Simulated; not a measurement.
# Sb (Im-3m): relaxation of cell and atoms with PBEsol

Aim: the relaxation of cell and atoms of Sb with PBEsol.

All numbers are computed with an electronic-structure code; they aren't measurements. Logs are shortened: lines on timing, memory, paths and dates and some standing lists are left out, and cuts for length are marked.

## Step 1: Starting point

Symmetry: Im-3m, No. 229, cubic system. Conventional cell: a = 3.743 Å, b = 3.743 Å, c = 3.743 Å, α = 90.00°, β = 90.00°, γ = 90.00°. Sb (site symmetry m-3m) is surrounded by 8 Sb at 3.24 Å.

This isn't the form of Sb at room conditions, which is rhombohedral.

## Step 2: Relaxation of cell and atoms, PBEsol, target pressure 30 GPa, at which the enthalpy is minimised

Contents of input.yaml:

```yaml
crystal:
  lattice:
    - [-1.8713408863, 1.8713408863, 1.8713408863]
    - [1.8713408863, -1.8713408863, 1.8713408863]
    - [1.8713408863, 1.8713408863, -1.8713408863]
  atoms:
    - { symbol: Sb, position: [0.0, 0.0, 0.0] }
kpoints:
  mp_grid: { grid: [10, 10, 10] }
scf:
  occupations: { method: fermi_dirac, width: 0.05 }
hamiltonian:
  xc: pbesol
  pseudopotentials: { kind: all_electron, lapw: { basis_error: 0.001 } }
output:
  forces: true
  stress: true
relax:
  f_tol: 0.02
  max_steps: 60
  cell: { p_target: 30 }
```

Potentials or basis: all-electron LAPW, scalar-relativistic.

Command:

```bash
> dft run input.yaml --threads 1 --pin off --max-ram 3072MiB --backend cpu --events-out ev --progress --plain --runs-dir out
```

Output:

```text
Warning: RAYON_NUM_THREADS=1 ignored (pool sized by the plan → 1); use --threads N
The last accepted step is kept in <dir> (removed where the run ends without a failure and the disk answers)
LAPW: plane waves up to 7.003 Å⁻¹, error target 1.0e-3 eV per atom; small_component_spin mean_spin; Sb in spheres of 1.572 Å, 23 of its electrons in bands, Dirac shells [] (how accurate: hamiltonian.pseudopotentials.lapw.basis_error, Limitations)
Engine: dft, x86_64-unknown-linux-gnu
Pseudopotentials: kind: all_electron
Pseudopotential: Sb, LAPW, valence charge 23, lapw/all_electron/scalar/gaussian/Sb, Koelling and Harmon's equation, gaussian nucleus
Functional definition: PBEsol
  exchange = pbesol_x
  correlation = pbesol_c
Crystal: 1 atoms, lattice volume = 26.213 Å³
Basis set: ecut = 186.86331145015384 eV, 141 PW (Γ), exchange–correlation at level 2
Bands: 16, of which v1, the nominal top of the filled ones, is band 12 counted from 1 (11 counted from 0)
Symmetry: 48 space group operations
Space group: Im-3m (ITA 229), of the structure as read, at distance tolerance 3.0e-5 Å
k-points: 47 of 1000
Non-local potential: Sb, projectors of the file, none
Initial density: superposition of atomic densities (chi_scale 0.1, normalization cell)
Initial wavefunctions: plane waves of lowest kinetic energy (no species holds an atomic orbital)
Functional: x = pbesol(κ = 0.804, μ = 0.12345679012345678), c = pbesol(β = 0.046)
iter 1 solved again at ethr=2.97e-5 eV; its pass at ethr=1.00e-1 eV (dr2=6.83e-3 eV) is discarded
SCF iter   1: F=—  HF=-176291.632072 eV  |F-HF|=—  |Δ(HF+E_count)|=         —  Δρ=6.60e-3  dr2=6.88e-3  ethr=2.97e-5  ⟨swp⟩=3.6  Hψ=5398  notcnv=0
preconditioner: auto → Kerker (q_TF=auto, 2.669 Å⁻¹)  [metal: Δε(μ)=0.035 eV  Ē_g=12.631 eV  σ=0.050 eV  W_gap=0.17  n_scr=12 (ndim 8)  ℏωp=16.2 eV  f_vac=0.000  D(μ)=1.19/eV (n_scr^D=12)]
SCF iter   2: F=—  HF=-176291.624024 eV  |F-HF|=—  |Δ(HF+E_count)|=   8.05e-3  Δρ=4.05e-3  dr2=2.86e-3  ethr=2.97e-5  ⟨swp⟩=2.0  Hψ=2102  notcnv=0
SCF iter   3: F=—  HF=-176291.623400 eV  |F-HF|=—  |Δ(HF+E_count)|=   6.24e-4  Δρ=1.83e-3  dr2=6.99e-4  ethr=1.24e-5  ⟨swp⟩=2.0  Hψ=2101  notcnv=0  defer=1
SCF iter   4: F=—  HF=-176291.623436 eV  |F-HF|=—  |Δ(HF+E_count)|=   3.61e-5  Δρ=7.94e-4  dr2=1.55e-4  ethr=3.04e-6  ⟨swp⟩=2.0  Hψ=2101  notcnv=0  defer=1
iter 5 solved again at ethr=2.82e-8 eV; its pass at ethr=6.76e-7 eV (dr2=6.48e-6 eV) is discarded
SCF iter   5: F=—  HF=-176291.623497 eV  |F-HF|=—  |Δ(HF+E_count)|=   6.06e-5  Δρ=1.37e-4  dr2=6.46e-6  ethr=2.82e-8  ⟨swp⟩=2.0  Hψ=3588  notcnv=0
SCF iter   6: F=—  HF=-176291.623497 eV  |F-HF|=—  |Δ(HF+E_count)|=   2.26e-7  Δρ=5.26e-5  dr2=9.25e-7  ethr=2.81e-8  ⟨swp⟩=2.0  Hψ=2099  notcnv=0
SCF iter   7: F=-176291.623497 eV  HF=-176291.623497 eV  |F-HF|=4.89e-9  |Δ(HF+E_count)|=   1.67e-8  Δρ=1.11e-5  dr2=3.51e-8  ethr=4.02e-9  ⟨swp⟩=2.0  Hψ=2099  notcnv=0
SCF 1 converged in 7 iterations: F = -176291.623497 eV  dr2 = 3.51e-8
[... 38 lines left out ...]
SCF 4 converged in 4 iterations: F = -176291.199518 eV  dr2 = 1.50e-9
relax step   4: F+E_penalty+E_count = -176291.19951760 eV  Δ(F+E_penalty+E_count) = -1.968e-1 eV  max|allowed force component| = 0.000e0 eV/Å  Δτ_max = 0.0000 Å  P = +29.143 GPa  Ω = 20.370 Å³  (4 SCF iters, accepted)
Crystal: 1 atoms, lattice volume = 20.274 Å³
Basis set: ecut = 221.77017816603816 eV, 141 PW (Γ), exchange–correlation at level 2
iter 1 solved again at ethr=1.12e-9 eV; its pass at ethr=1.00e-1 eV (dr2=2.59e-7 eV) is discarded
SCF iter   1: F=—  HF=-176291.181837 eV  |F-HF|=—  |Δ(HF+E_count)|=         —  Δρ=5.39e-5  dr2=4.48e-7  ethr=1.12e-9  ⟨swp⟩=6.0  Hψ=4688  notcnv=0
preconditioner: auto → Kerker (q_TF=auto, 2.786 Å⁻¹)  [metal: Δε(μ)=0.127 eV  Ē_g=29.923 eV  σ=0.050 eV  W_gap=0.47  n_scr=12 (ndim 8)  ℏωp=31.9 eV  f_vac=0.000  D(μ)=1.18/eV (n_scr^D=12)]
SCF iter   2: F=—  HF=-176291.181837 eV  |F-HF|=—  |Δ(HF+E_count)|=   2.69e-8  Δρ=3.80e-5  dr2=2.39e-7  ethr=1.12e-9  ⟨swp⟩=2.0  Hψ=2097  notcnv=0
iter 3 solved again at ethr=8.76e-11 eV; its pass at ethr=1.04e-9 eV (dr2=2.01e-8 eV) is discarded
SCF iter   3: F=-176291.181837 eV  HF=-176291.181837 eV  |F-HF|=1.18e-8  |Δ(HF+E_count)|=   1.19e-8  Δρ=9.83e-6  dr2=2.01e-8  ethr=8.76e-11  ⟨swp⟩=2.0  Hψ=3583  notcnv=0
SCF 5 converged in 3 iterations: F = -176291.181837 eV  dr2 = 2.01e-8
relax step   5: F+E_penalty+E_count = -176291.18183745 eV  Δ(F+E_penalty+E_count) = +1.768e-2 eV  max|allowed force component| = 0.000e0 eV/Å  Δτ_max = 0.0000 Å  P = +30.000 GPa  Ω = 20.274 Å³  (3 SCF iters, accepted)
iter 1 solved again at ethr=2.42e-11 eV; its pass at ethr=1.00e-1 eV (dr2=5.58e-9 eV) is discarded
SCF iter   1: F=—  HF=-176291.181837 eV  |F-HF|=—  |Δ(HF+E_count)|=         —  Δρ=9.28e-6  dr2=1.49e-8  ethr=2.42e-11  ⟨swp⟩=5.0  Hψ=4884  notcnv=0  reapply=16
SCF iter   2: F=-176291.181837 eV  HF=-176291.181837 eV  |F-HF|=9.90e-10  |Δ(HF+E_count)|=   1.02e-8  Δρ=6.67e-6  dr2=8.16e-9  ethr=2.42e-11  ⟨swp⟩=2.0  Hψ=2097  notcnv=0
SCF 6 converged in 2 iterations: F = -176291.181837 eV  dr2 = 8.16e-9
relax step   6: F+E_penalty+E_count = -176291.18183696 eV  Δ(F+E_penalty+E_count) = +4.938e-7 eV  max|allowed force component| = 0.000e0 eV/Å  Δτ_max = 0.0000 Å  P = +30.000 GPa  Ω = 20.274 Å³  stress off target by 1.81e-4 GPa  SCF on the basis re-selected at this cell (its energy is not comparable with the rows above)  (2 SCF iters)
basis re-selected at this cell: Δ(F+E_penalty+E_count) = +4.938e-7 eV, ΔP = +0.000 GPa vs the last step (what re-selecting the basis moved, after the strain that the cell walked since its last selection, with what the two solves' SCF thresholds leave and, on support functions, any second-order correction that the steps lacked; it is no measure of the basis error at this ecutwfc). This SCF's stress stands 1.81e-4 GPa from its target on what of the cell is left free (relax.cell.stress_tol is 5.00e-2 GPa) and its largest allowed force component is 0.00e0 eV/Å (relax.f_tol is 2.00e-2 eV/Å): within both
SCF converged after 2 iterations
Free energy (F): -176291.181837 eV
Harris-Foulkes:  -176291.181837 eV  (|F-HF|=9.90e-10)
Internal energy: -176291.172590 eV  (E = F + TS)
E sigma→0 (E₀):  -176291.177214 eV
Entropy (-TS):   -0.009247 eV (-9.247 meV/atom)
Fermi energy:    20.631744 eV
--- Per-component energies (eV) ---
  E_band       = -723.037067
  E_kinetic    = 185786.798744
  E_xc         = -4569.429659
  E_electrostatic = -357508.541675  (all electrons and nuclei)
  E_smearing   = -0.009247  (= −TS)
  E_closure    = 0.000000  (closes the sum)
  E_atoms      = -176287.264445  (free atoms, spherical and without spin; not in F)
  Σ components = -176291.181837   (vs F -176291.181837, Δ=0.00e0)
  Basis errors (estimates in eV, not in F): energy 4.2e-4 per atom: plane waves 4.2e-4 (2.3e-4 summed), levels above the bands 1.2e-90, relativity 4.5e-9, radial functions 5.0e-6, core shells 5.3e-9; eigenvalues (radial functions only) 3.9e-5; not estimated: angular momenta, meshes, grids; target (lapw.basis_error) 1.0e-3; muffin-tin radii Sb 1.443 Å
--- Forces (eV/Å), atoms counted from 1 ---
  atom   1  Sb    -0.00000000     0.00000000     0.00000000
  max |Σ_I F_I| component: 4.93e-31 eV/Å
--- Stress (GPa, compression-positive) ---
       29.999819      -0.000000       0.000000
       -0.000000      29.999819       0.000000
        0.000000       0.000000      29.999819
  P = ⅓ Tr σ = 29.9998 GPa (299.998 kbar)
--- Relaxed structure (5 steps of the walk, 5 accepted, 1 SCFs on fresh bases) ---
  F+E_penalty+E_count = -176291.18183696 eV   max|allowed force component| = 0.000e0 eV/Å   (the final SCF, on the basis selected at the relaxed cell)
  cell:  # Å, volume = 20.2745 Å³
    - [-1.7177634359113074, 1.7177634359113074, 1.7177634359113074]
    - [1.7177634359113074, -1.7177634359113074, 1.7177634359113074]
    - [1.7177634359113074, 1.7177634359113074, -1.7177634359113074]
  atoms:
    - { symbol: Sb, position: [0.0, 0.0, 0.0] }
```

Wall time 4.9 s (1 thread of AMD EPYC 9R45 (Zen 5), shared host); peak memory 0.29 GiB.

What came out:

* Free energy: -176291.1818 eV
* Relaxed volume: 20.27 Å³/atom
* Relaxed cell: a = 2.975 Å, b = 2.975 Å, c = 2.975 Å, α = 109.47°, β = 109.47°, γ = 109.47°
* Space group after relaxing (to 0.05 Å): Im-3m (No. 229)
* Energy change on relaxing (the enthalpy is what falls): +441.7 meV/atom
* Ionic steps: 6
* Pressure after relaxing: 30.0 GPa

The path:
```csv
step,energy change (eV),largest force (eV/Å),volume (Å³)
1,0.0000,0.0000,26.21
2,0.1380,0.0000,22.56
3,0.6208,0.0000,19.43
4,0.4240,0.0000,20.37
5,0.4417,0.0000,20.27
6,0.4417,0.0000,20.27
```

Final structure:
```
CELL_PARAMETERS angstrom
-1.71776 1.71776 1.71776
1.71776 -1.71776 1.71776
1.71776 1.71776 -1.71776
ATOMIC_POSITIONS crystal
Sb 0.00000 0.00000 0.00000
```

Caveat: the volume moved by over 15 %. Spin-orbit coupling is left out, which matters for the levels of Sb.
